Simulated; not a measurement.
Cu₂WSe₄ (I-42m) from a database of computed structures, relaxed with r2SCAN+rVV10. Space group I-42m (No. 121), tetragonal; a = 5.517 Å, c = 10.790 Å in the conventional setting, 23.46 Å³ an atom. Around Cu lie 4 Se at 2.41 Å and 2 W at 2.76 Å; around W lie 4 Se at 2.36 Å and 4 Cu at 2.76 Å; around Se lie 1 W at 2.36 Å and 2 Cu at 2.41 Å.

```cif
data_structure
_symmetry_space_group_name_H-M 'I-42m'
_symmetry_Int_Tables_number 121
_cell_length_a 5.5173
_cell_length_b 5.5173
_cell_length_c 10.7904
_cell_angle_alpha 90.000
_cell_angle_beta 90.000
_cell_angle_gamma 90.000
_cell_volume 328.47
loop_
_atom_site_label
_atom_site_type_symbol
_atom_site_symmetry_multiplicity
_atom_site_Wyckoff_symbol
_atom_site_fract_x
_atom_site_fract_y
_atom_site_fract_z
_atom_site_occupancy
Cu1 Cu 4 c 0.50000 0.00000 0.00000 1
W1 W 2 a 0.00000 0.00000 0.00000 1
Se1 Se 8 i 0.24332 0.75668 0.13058 1
```

The questions ask for values computed with an electronic-structure code on this geometry. (Simulation; no magnetic order is allowed.)

Given (6×6×6 mesh): The PBE gap is indirect, 1.24 eV (X to M), below the direct gap of 1.45 eV at X.

Question: Estimate the gap with PBE+SOC on 6×6×6.

Answer: With PBE+SOC the valence top lies at X and the conduction bottom at M, 1.21 eV higher; the smallest vertical gap, at X, is 1.42 eV. The gap differs by -0.03 eV from PBE's.

Question: How does the gap change from PBE to r2SCAN (6×6×6)?

Answer: The r2SCAN gap is indirect, 1.40 eV (X to M), below the direct gap of 1.60 eV at X. The gap differs by +0.16 eV from PBE's.

Question: What does PBE0 give for the gap (4×4×4 mesh)?

Answer: With PBE0 the valence top lies at X and the conduction bottom at M, 2.65 eV higher; the smallest vertical gap, at X, is 2.87 eV. The gap differs by +1.41 eV from PBE's.

Question: Roughly how does the cost of the PBE0 run (4×4×4) compare with r2SCAN's (6×6×6)?

Answer: About 9 times as much (16 core-minutes against 100 core-seconds, on 4 threads of Arm Neoverse V1, with other jobs on the host).

Only the levels marked +SOC include spin-orbit coupling.

The meshes of the hybrids are coarse, so their gaps aren't converged to the digits shown.
